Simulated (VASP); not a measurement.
Here is a VASP 6.6.1 calculation.

run.py

```python
from ase.calculators.vasp import Vasp
from ase.dft.bandgap import bandgap
from ase.io import read

atoms = read('TiSe.xyz')
calc = Vasp(
    directory='calc',
    xc='pbe',
    pp='PBE',
    setups='recommended',
    prec='Accurate',
    encut=520,
    ediff=1e-07,
    ismear=0,
    sigma=0.02,
    lreal=False,
    lasph=True,
    nelm=100,
    algo='Fast',
    isif=2,
    lwave=False,
    lcharg=True,
    lelf=True,
    lvhar=True,
    kpts=[9, 9, 5],
    gamma=True,
    nbands=26,
)
atoms.calc = calc

print('energy (eV):', atoms.get_potential_energy())
print('free energy (eV):', atoms.get_potential_energy(force_consistent=True))
print('forces (eV/A):')
print(atoms.get_forces())
print('stress (eV/A^3, Voigt):', atoms.get_stress())
print('Fermi level (eV):', calc.get_fermi_level())
gap, top, bottom = bandgap(calc)
print('band gap (eV):', gap, 'from (spin, k, band)', top, 'to', bottom)
```

File TiSe.xyz:

```xyz
4
Lattice="3.5590000000 0.0000000000 0.0000000000 -1.7795000000 3.0821844121 0.0000000000 0.0000000000 0.0000000000 6.2200000000" Properties=species:S:1:pos:R:3 pbc="T T T"
Se     1.7795000002      1.0273948039      4.6650000000
Se    -0.0000000002      2.0547896082      1.5550000000
Ti     0.0000000000      0.0000000000      3.1100000000
Ti     0.0000000000      0.0000000000      0.0000000000
```

Potentials or basis: VASP PAW PBE potentials, release 64 (Se, Ti_sv).

Command:

```sh
$ python run.py
```

Task: Estimate the pressure.

Result: 4.7 GPa.

Task: What does it give for the band gap on the k mesh?

Result: None (metal or under the smearing width).

Stress tensor (GPa, compression positive):
```
 1.29  0.00  0.00
 0.00  1.29  0.00
 0.00  0.00 11.57
```

The PBE single point behind this (4 atoms in its input) took 4.8 min of wall time on one MPI rank of Intel Xeon Platinum 8488C (Sapphire Rapids). The host was shared with other jobs, which can slow a run.
